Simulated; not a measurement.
# EuS (Fm-3m) in the unnamed code: further runs

One crystal, EuS, is run at these levels: HSE06; tasks: band structure, single point, equation of state.

All numbers are computed with the unnamed code; they aren't measurements. Logs are shortened: lines on timing, memory, paths and dates and some standing lists are left out, and cuts for length are marked.

**The experiment to reproduce.**

“Crystal-field mediated electronic transitions of EuS up to 35 GPa”, 2022, pmc:8786971 quotes, for a bulk crystal of EuS: bulk modulus 61.5 ± 0.5 GPa.

The results are compared with them further down.

## (1) Starting point

The structure is cubic, space group Fm-3m (No. 225). Conventional cell: a = 5.957 Å, b = 5.957 Å, c = 5.957 Å, α = 90.00°, β = 90.00°, γ = 90.00°. Around Eu (site symmetry m-3m) lie 6 S at 2.98 Å. S (site symmetry m-3m) is surrounded by 6 Eu at 2.98 Å.

## (2) Band structure, HSE06, collinear spin, ferromagnetic start

The input, input:

```
crystal:
  lattice:
    - [0.0, 2.9785, 2.9785]
    - [2.9785, 0.0, 2.9785]
    - [2.9785, 2.9785, 0.0]
  atoms:
    - { symbol: Eu, position: [0.0, 0.0, 0.0], spin: 7.0 }
    - { symbol: S, position: [0.5, 0.5, 0.5] }
hamiltonian:
  xc: hse06
  pseudopotentials: { kind: paw }
magnetization:
  spin_polarized: true
kpoints:
  mp_grid: { grid: [6, 6, 6] }
  band_path:
    path:
      - [[0.0, 0.0, 0.0], [0.5, 0.0, 0.5], [0.5, 0.25, 0.75], [0.375, 0.375, 0.75], [0.0, 0.0, 0.0], [0.5, 0.5, 0.5], [0.625, 0.25, 0.625], [0.5, 0.25, 0.75], [0.5, 0.5, 0.5], [0.375, 0.375, 0.75]]
      - [[0.625, 0.25, 0.625], [0.5, 0.0, 0.5]]
    npoints: 4
scf:
  occupations: { method: fermi_dirac, width: 0.05 }
  n_extra_bands: 6
output:
  forces: true
  stress: true
  eigenvalues: true
  fatbands: false
```

Potentials or basis: unnamed-code PAW.

Output:

```text
Warning: the band count 18 (scf.n_extra_bands) hosts the net moment |M| = 7.0000 μB (N_el = 23) but caps the reachable moment at 2·n_bands − N_el = 13.0000 μB, below the 19 bands that the automatic rule leaves for it — a moment growing past the seed, or the majority channel's smearing tail, pins there with fewer empty majority states than that count leaves; raise or omit scf.n_extra_bands unless the cap is intended
Warning: output.stress: scf.convergence.dr2_threshold = 1e-7 eV (the SCF's general default) is looser than the 2e-10 eV advised for a printed stress (1e-10 eV for each atom of the cell: 2). What an SCF threshold leaves in a stress goes as its square root, and in the free energy as the threshold itself, and one threshold admits the most on a small cell: of the crystals measured, under no hybrid functional and no lock of the moments, on runs that ended without the residual-converged pass, on stresses that held no estimate of that error, the worst erred by over 100 MPa in a component at 1e-7 eV an atom and by under 5 at 1e-10. Set scf.convergence.dr2_threshold to 2e-10 eV or tighter. The threshold is an SCF's pass mark: one that does not reach it within its budget of iterations ends unconverged, or closes short of it on a stop that the run arms, and scf.convergence.dr2_threshold's page says what that costs each kind of run
Warning: output.stress: scf.exx.energy_threshold = 1e-6 eV is looser than the 2e-8 eV advised for a stress under a hybrid functional (1e-8 eV for each atom of the cell: 2). Every SCF of the exchange loop can meet its threshold on dr2 while the loop round them stops early: no threshold on dr2 bounds what that leaves in the stress. Set scf.exx.energy_threshold to 2e-8 eV or tighter. The threshold is the loop's pass mark: a loop that does not reach it within its budget of cycles ends unconverged, and scf.exx.energy_threshold's page has the law
scf.n_extra_bands = 6 over 12 filled bands (N_el = 23.0): the run solves 18 bands
GPUs: using 1 of 1 available (devices: 1).
Engine: dft, x86_64-unknown-linux-gnu
Pseudopotentials: kind: paw
Pseudopotential: Eu, paw, valence charge 17, recommended cutoff 420 eV (normal), Eu.paw
Pseudopotential: S, paw, valence charge 6, recommended cutoff 420 eV (normal), S.paw
Functional definition: HSE06
  parameter a = 0.25
  parameter omega = 0.11/bohr
  exchange = pbe_x - a*pbe_x_sr(omega) + a*exact_x_sr(omega)
  correlation = pbe_c
device memory: the entry about to start is reckoned to put 0.9 GiB on a device that reports 60.3 GiB free (of which the cap on the GPU budget leaves the run 18.0 GiB)
GPU FFT provider: cuFFT
GPU libraries: cuBLAS 13.8.2, cuFFT 12.4.0, cuSOLVER 12.3.4
Crystal: 2 atoms, lattice volume = 52.847 Å³
Basis set: ecut = 420 eV, 1037 PW (Γ), exchange–correlation on 60×60×60 points (8 copies of the dense FFT grid, shifted against one another)
Bands: 18, of which v1, the nominal top of the filled ones, is band 12 counted from 1 (11 counted from 0)
Symmetry: 48 space group operations
Space group: Fm-3m (ITA 225), of the structure as read, at distance tolerance 3.8e-5 Å
Magnetic group: BNS 225.116 (UNI 1618), of the structure as read, at distance tolerance 3.8e-5 Å
k-points: 16 of 216
Non-local potential: Eu, projectors of the file, l = 0: 3, l = 1: 2, l = 2: 2, l = 3: 3
Non-local potential: S, projectors of the file, l = 0: 2, l = 1: 2, l = 2: 2
PAW form: soft (Blöchl's): semilocal exchange-correlation on the pseudo side does not see the compensation charge
PAW frozen core: Eu, regenerated for the run's functional, and the local potential with it (the file was generated under x = pbe(κ = 0.804, μ = 0.2195149727645171), c = pbe(β = 0.06672455060314922))
PAW frozen core: S, regenerated for the run's functional, and the local potential with it (the file was generated under x = pbe(κ = 0.804, μ = 0.2195149727645171), c = pbe(β = 0.06672455060314922))
PAW one-centre angular grid: Eu, 590 points (default); XC on 96 Gauss nodes
PAW one-centre angular grid: S, 110 points (default); XC on 64 Gauss nodes
Initial density: superposition of atomic densities (chi_scale 0.1, normalization cell)
Starting moments: Σ|m| = 7 μB on 1 of 2 sites
Initial wavefunctions: pseudopotential atomic-orbital guess
GPU buffer pool allocated for 27000 grid points (all kernels)
GPU transforms: local potential and band sums: pruned to the plane-wave sphere, on 30×30×30
Functional: x = pbe(κ = 0.804, μ = 0.2195149727645171), c = pbe(β = 0.06672455060314922), warm-up for x = pbe(κ = 0.804, μ = 0.2195149727645171) + 0.25 (exact − pbe) at short range (hse, ω = 0.20786987370883472 Å⁻¹), c = pbe(β = 0.06672455060314922); HSE06 as pw.x's `hse` composes it (authors' and Libxc's form: `xc: wpbeh`)
iter 1 solved again at ethr=1.30e-2 eV; its pass at ethr=1.00e-1 eV (dr2=3.00e0 eV) is discarded
SCF iter   1: F=—  HF=-9670.879616 eV  |F-HF|=—  |Δ(HF+E_count)|=         —  Δρ=2.82e-1 (↑2.82e-1 ↓2.12e-1)  dr2=2.96e0  dr2_m=2.94e1  M=7.000 μB ∫|m|=7.243 μB  β_m=1.00  ethr=1.30e-2  ⟨swp⟩=2.7  Hψ=2571  notcnv=0
preconditioner: auto → none  [insulator: Δε(μ)=0.369 eV  Ē_g=10.669 eV  σ=0.050 eV  W_gap=0.95  n_scr=14 (ndim 8)  ℏωp=23.4 eV  f_vac=0.000  D(μ)=0.02/eV (n_scr^D=0)]
SCF iter   2: F=—  HF=-9664.410089 eV  |F-HF|=—  |Δ(HF+E_count)|=    6.47e0  Δρ=2.34e-2 (↑1.35e-2 ↓2.34e-2)  dr2=6.80e-1  dr2_m=2.96e-2  M=6.828 μB ∫|m|=6.976 μB  β_m=0.30  ethr=1.29e-2  ⟨swp⟩=5.1  Hψ=1807  notcnv=0  defer=3
preconditioner: auto → Kerker (q_TF=auto, 2.375 Å⁻¹)  [metal: Δε(μ)=0.061 eV  Ē_g=10.941 eV  σ=0.050 eV  W_gap=0.29  n_scr=14 (ndim 8)  ℏωp=23.4 eV  f_vac=0.000  D(μ)=2.84/eV (n_scr^D=26)]
spin=Collinear: Kerker preconditioning applied to the charge; magnetization (m = ρ↑ − ρ↓) channel mixes plain (no charge-response kernel on spin).
SCF iter   3: F=—  HF=-9668.391555 eV  |F-HF|=—  |Δ(HF+E_count)|=    3.98e0  Δρ=3.82e-2 (↑3.82e-2 ↓1.18e-2)  dr2=4.76e-1  dr2_m=2.61e-1  M=6.999 μB ∫|m|=7.149 μB  β_m=1.00  ethr=2.96e-3  ⟨swp⟩=4.4  Hψ=1495  notcnv=0  defer=1
SCF iter   4: F=—  HF=-9670.078115 eV  |F-HF|=—  |Δ(HF+E_count)|=    1.69e0  Δρ=3.09e-2 (↑3.09e-2 ↓3.46e-3)  dr2=4.38e-1  dr2_m=1.22e-1  M=6.853 μB ∫|m|=6.969 μB  β_m=0.30  ethr=2.07e-3  ⟨swp⟩=5.4  Hψ=1813  notcnv=0  defer=1
SCF iter   5: F=—  HF=-9671.612053 eV  |F-HF|=—  |Δ(HF+E_count)|=    1.53e0  Δρ=1.36e-2 (↑1.36e-2 ↓4.87e-3)  dr2=1.24e-1  dr2_m=1.58e-2  M=6.993 μB ∫|m|=7.124 μB  β_m=1.00  ethr=1.90e-3  ⟨swp⟩=4.9  Hψ=1588  notcnv=0  defer=2
SCF iter   6: F=—  HF=-9672.300244 eV  |F-HF|=—  |Δ(HF+E_count)|=   6.88e-1  Δρ=1.41e-2 (↑1.41e-2 ↓3.92e-3)  dr2=1.34e-1  dr2_m=1.58e-2  M=6.997 μB ∫|m|=7.129 μB  β_m=1.00  ethr=5.37e-4  ⟨swp⟩=3.2  Hψ=1295  notcnv=0  defer=1
SCF iter   7: F=—  HF=-9672.647857 eV  |F-HF|=—  |Δ(HF+E_count)|=   3.48e-1  Δρ=4.81e-3 (↑4.81e-3 ↓2.26e-3)  dr2=1.82e-2  dr2_m=1.73e-3  M=6.977 μB ∫|m|=7.105 μB  β_m=1.00  ethr=5.37e-4  ⟨swp⟩=4.4  Hψ=1478  notcnv=0  defer=2
iter 8 solved again at ethr=5.74e-7 eV; its pass at ethr=7.92e-5 eV (dr2=1.32e-4 eV) is discarded
[... 52 lines left out ...]
SCF iter   6: F=—  HF=-9675.974393 eV  |F-HF|=—  |Δ(HF+E_count)|=   1.12e-8  Δρ=4.35e-6 (↑4.35e-6 ↓2.94e-6)  dr2=1.05e-8  dr2_m=4.85e-9  M=7.000 μB ∫|m|=7.123 μB  β_m=0.76  ethr=3.99e-10  ⟨swp⟩=4.6  Hψ=1468  notcnv=1  defer=35
SCF iter   7: F=-9675.974393 eV  HF=-9675.974393 eV  |F-HF|=5.06e-10  |Δ(HF+E_count)|=   1.08e-8  Δρ=1.40e-6 (↑1.40e-6 ↓1.03e-6)  dr2=1.85e-10  dr2_m=6.81e-10  M=7.000 μB ∫|m|=7.123 μB  ethr=3.82e-11  ⟨swp⟩=5.9  Hψ=1929  notcnv=0  defer=21
SCF 3 converged in 7 iterations: F = -9675.974393 eV  dr2 = 1.85e-10
  Residual-converged pass: ⟨swp⟩=2.8  Hψ=968  notcnv=0  max |occ|·‖R‖ = 2.4e-6 eV (tolerance 2.4e-6 eV)  dr2=1.86e-10  dr2_m=6.87e-10  dr2_onsite=1.39e-10  max |Δocc| = 3.6e-15
hybrid outer 2: dexx = +6.235e-5 eV, tail = 1.13e-6 eV, Δε = 3.08e-2 eV (about 1.58e-3 eV left of the loop's levels)
GPU FFT provider: cuFFT
GPU libraries: cuBLAS 13.8.2, cuFFT 12.4.0, cuSOLVER 12.3.4
GPU buffer pool allocated for 27000 grid points (all kernels)
GPU transforms: local potential and band sums: pruned to the plane-wave sphere, on 30×30×30
Exchange kernel: α = 0.2500, screened, ω = 0.2079 Å⁻¹, Wigner–Seitz truncation, v(0) = 1046.7971 eV·Å³, q-mesh 6×6×6, nearest image of the exchange supercell L = 25.27 Å, pair-density grid 15×15×15, without the augmentation charges, whose exchange is taken in its separable form by FFT convolution over the k-point mesh (sized by the pseudopotential files, 24×24×24 at the most), smooth part of the exact exchange by density-matrix convolution in up to 3.85 GiB of GPU memory as planned if the GPU has room (build and FFT work areas not counted)
Frozen-core exchange: fock
SCF iter   1: F=—  HF=-9675.974378 eV  |F-HF|=—  |Δ(HF+E_count)|=         —  Δρ=9.31e-6 (↑9.31e-6 ↓2.04e-6)  dr2=1.01e-7  dr2_m=1.13e-8  M=7.000 μB ∫|m|=7.123 μB  β_m=0.30  ethr=2.46e-8  ⟨swp⟩=6.8  Hψ=1545  notcnv=0
preconditioner: auto → none  [insulator: Δε(μ)=0.697 eV  Ē_g=14.627 eV  σ=0.050 eV  W_gap=1.00  n_scr=14 (ndim 8)  ℏωp=23.4 eV  f_vac=0.000  D(μ)=0.00/eV (n_scr^D=0)]
SCF iter   2: F=—  HF=-9675.974378 eV  |F-HF|=—  |Δ(HF+E_count)|=   7.59e-7  Δρ=9.40e-6 (↑9.40e-6 ↓1.58e-6)  dr2=4.31e-8  dr2_m=1.27e-8  M=7.000 μB ∫|m|=7.123 μB  β_m=0.47  ethr=1.81e-10  ⟨swp⟩=5.1  Hψ=1512  notcnv=0  defer=29
SCF iter   3: F=—  HF=-9675.974379 eV  |F-HF|=—  |Δ(HF+E_count)|=   1.10e-7  Δρ=2.91e-6 (↑1.84e-6 ↓2.91e-6)  dr2=4.75e-9  dr2_m=1.83e-9  M=7.000 μB ∫|m|=7.123 μB  β_m=0.48  ethr=1.53e-10  ⟨swp⟩=5.4  Hψ=1735  notcnv=0  defer=8
SCF iter   4: F=-9675.974379 eV  HF=-9675.974379 eV  |F-HF|=8.28e-10  |Δ(HF+E_count)|=   1.92e-9  Δρ=1.73e-6 (↑1.73e-6 ↓1.58e-6)  dr2=7.53e-10  dr2_m=1.03e-9  M=7.000 μB ∫|m|=7.123 μB  ethr=1.56e-11  ⟨swp⟩=5.2  Hψ=1591  notcnv=0  defer=22
SCF 4 converged in 4 iterations: F = -9675.974379 eV  dr2 = 7.53e-10
  Residual-converged pass: ⟨swp⟩=2.6  Hψ=876  notcnv=0  max |occ|·‖R‖ = 2.4e-6 eV (tolerance 2.4e-6 eV)  dr2=7.48e-10  dr2_m=1.02e-9  dr2_onsite=1.67e-9  max |Δocc| = 4.5e-15
hybrid outer 3: dexx = +1.020e-6 eV, tail = 4.83e-8 eV, Δε = 3.78e-4 eV (about 3.03e-5 eV left of the loop's levels), ΔF = 2.96e-26 eV/Å (tail 2.28e-26)
device memory: the entry about to start is reckoned to put 0.4 GiB on a device that reports 45.1 GiB free (of which the cap on the GPU budget leaves the run 18.0 GiB)
NSCF: frozen V_eff on 42 k-points, pencils in batches of 32, up to order 80
this state was not tested for a lower state beside it, because the functional holds exact exchange (a hybrid, or Hartree-Fock), whose exchange loop this test does not read (fock_operator); the stability check (scf.self_checks: high) cannot read this state: a pseudopotential is PAW: the check reads norm-conserving sets alone
hybrid SCF converged: 3 outer / 18 inner (+18 warm-up), last move |dexx| = 1.02e-6 eV, tail = 4.83e-8 eV
Magnetization: 7.0000 μB (15.0000 up, 8.0000 down)
Absolute magnetization: 7.1228 μB (∫|ρ↑−ρ↓|, with the PAW one-centre terms)
Spin contamination: 0.0089 ħ² per cell (⟨S²⟩ above its minimum at these occupations)
Per-site moments (μB) at R_I (Å): [(6.8885699563869895, 1.22863125), (-0.058415829691120275, 1.22863125)]
Free energy (F): -9675.974378 eV
Frozen-core exchange: fock
Harris-Foulkes:  -9675.974378 eV  (|F-HF|=8.28e-10)
Internal energy: -9675.974366 eV  (E = F + TS)
E sigma→0 (E₀):  -9675.974372 eV
Entropy (-TS):   -0.000012 eV (-0.006 meV/atom)
Fermi energy:    9.553679 eV
--- Per-component energies (eV) ---
  E_band       = -35.507705
  E_kinetic    = 454.906301
  E_local      = -2168.195263  (includes V_loc(G=0)·N_el)
  E_nonlocal   = 511.713276
  E_hartree    = 865.007798
  E_xc         = -219.807752
  E_vxc        = -231.351246  (∫ρ·V_xc dr)
  E_exx        = -63.776418  (= α·E_x^exact, valence–valence)
  E_paw        = -6986.369453  (= ΣΔE_a)
  E_vpaw       = -205.043308  (= ΣTr[D̂ρ^β])
  E_aug_tail   = 0.000001  (compensation charges beyond the density's cutoff)
  E_ewald      = -2069.644683
  E_core_change = 0.191826  (= ΣΔE_core)
  E_smearing   = -0.000012  (= −TS)
  E_closure    = 0.000000  (closes the sum)
  Σ components = -9675.974378   (vs F -9675.974378, Δ=-1.82e-12)
--- Forces (eV/Å), atoms counted from 1 ---
  atom   1  Eu     0.00000000    -0.00000000    -0.00000000
  atom   2  S      0.00000000     0.00000000    -0.00000000
  max |Σ_I F_I| component: 1.55e-27 eV/Å
--- Stress (GPa, compression-positive) ---
        0.383673      -0.000000       0.000000
       -0.000000       0.383673       0.000000
       -0.000000       0.000000       0.383673
  P = ⅓ Tr σ = 0.3837 GPa (3.837 kbar)
--- Band table (eV; the first three rows and the last of 32) ---
  k-point 0 ↑: bands = ["-33.3404", "-10.9670", "-10.9670", "-10.9670", "-4.8929", "6.7508", "6.7508", "6.7508", "8.5156", "8.6728", "8.6728", "8.6728", "9.1994", "9.1994", "9.1994", "11.7315", "12.0164", "12.0164"]
  k-point 1 ↑: bands = ["-33.3364", "-11.0826", "-10.9728", "-10.9728", "-4.6517", "5.9716", "6.4894", "6.4894", "8.5264", "8.6355", "8.6355", "8.6736", "8.8946", "8.9448", "8.9448", "12.0848", "12.5387", "12.5387"]
  k-point 2 ↑: bands = ["-33.3283", "-11.2963", "-10.9844", "-10.9844", "-4.1618", "4.7090", "6.0027", "6.0027", "8.5403", "8.5726", "8.5726", "8.6748", "8.6980", "8.7046", "8.7046", "12.7154", "13.8287", "13.8287"]
  k-point 15 ↓: bands = ["-29.9542", "-8.7371", "-8.6404", "-8.6174", "-4.3000", "5.8550", "5.9085", "6.2896", "11.8355", "14.6964", "15.2352", "16.2659", "17.4049", "17.4213", "18.4423", "18.7645", "19.0737", "19.1772"]
```

Run time: 2.2 min. Hardware: 1 × NVIDIA H100 80GB HBM3 with 2 threads of AMD EPYC 7R13 (Zen 3), shared host; peak memory 2.6 GiB.

Results:

| Quantity | Value |
| --- | --- |
| Free energy | -9675.9744 eV |
| Pressure | 0.4 GPa |
| Band gap on the k mesh | 0.70 eV, indirect (least direct gap 0.95 eV) |
| Band gap along the path | 0.70 eV, indirect (least direct gap 0.95 eV) |
| Net moment | 7.00 μB per cell |
| Absolute moment | 7.12 μB per cell |
| Site moments | Eu +6.89; S -0.06 μB |

Levels at the corners of the path, in eV from the valence-band top:
Spin up:
| point | band 13 | band 14 | band 15 | band 16 | band 17 | band 18 |
| --- | --- | --- | --- | --- | --- | --- |
| Γ | 0.00 | 0.00 | 0.00 | 2.53 | 2.82 | 2.82 |
| X | -0.55 | -0.25 | -0.25 | 0.70 | 4.98 | 5.11 |
| W | -0.55 | -0.54 | -0.48 | 3.61 | 3.61 | 5.48 |
| K | -0.57 | -0.54 | -0.43 | 2.32 | 5.58 | 6.01 |
| Γ | 0.00 | 0.00 | 0.00 | 2.53 | 2.82 | 2.82 |
| L | -0.56 | -0.53 | -0.52 | 4.53 | 5.18 | 5.72 |
| U | -0.57 | -0.54 | -0.43 | 2.32 | 5.58 | 6.01 |
| W | -0.55 | -0.54 | -0.48 | 3.61 | 3.61 | 5.48 |
| L | -0.56 | -0.53 | -0.52 | 4.53 | 5.18 | 5.72 |
| K | -0.57 | -0.54 | -0.43 | 2.32 | 5.58 | 6.01 |
| U | -0.57 | -0.54 | -0.43 | 2.32 | 5.58 | 6.01 |
| X | -0.55 | -0.25 | -0.25 | 0.70 | 4.98 | 5.11 |
Spin down:
```csv
point,band 4,band 5,band 6,band 7,band 8,band 9,band 10,band 11,band 12,band 13
Γ,-17.60,-14.12,-2.13,-2.13,-2.13,2.95,3.53,3.53,3.53,4.55
X,-17.76,-13.75,-3.38,-2.52,-2.52,1.30,5.66,5.94,7.61,8.17
W,-17.87,-13.42,-3.59,-3.14,-3.14,3.97,3.97,6.17,6.89,8.22
K,-17.71,-13.43,-3.57,-3.29,-2.94,2.71,6.02,6.69,7.07,7.38
Γ,-17.60,-14.12,-2.13,-2.13,-2.13,2.95,3.53,3.53,3.53,4.55
L,-17.63,-12.90,-4.87,-3.35,-3.35,4.59,5.91,6.79,6.79,7.80
U,-17.71,-13.43,-3.57,-3.29,-2.94,2.71,6.02,6.69,7.07,7.38
W,-17.87,-13.42,-3.59,-3.14,-3.14,3.97,3.97,6.17,6.89,8.22
L,-17.63,-12.90,-4.87,-3.35,-3.35,4.59,5.91,6.79,6.79,7.80
K,-17.71,-13.43,-3.57,-3.29,-2.94,2.71,6.02,6.69,7.07,7.38
U,-17.71,-13.43,-3.57,-3.29,-2.94,2.71,6.02,6.69,7.07,7.38
X,-17.76,-13.75,-3.38,-2.52,-2.52,1.30,5.66,5.94,7.61,8.17
```

Caveat: the magnetic or orbital state may not be the lowest; spin-orbit coupling is left out, which moves the levels of the heavy elements; a cell with one magnetic atom can't hold antiferromagnetic order, which such compounds often take; the PAW data sets come from PBE, with cores solved anew for the run's functional, which leaves a small shift of forces and pressure; the thresholds are loose for stress. The state reached can hang on the start; a lower one may exist.

(Continued in part 2 of 2.)
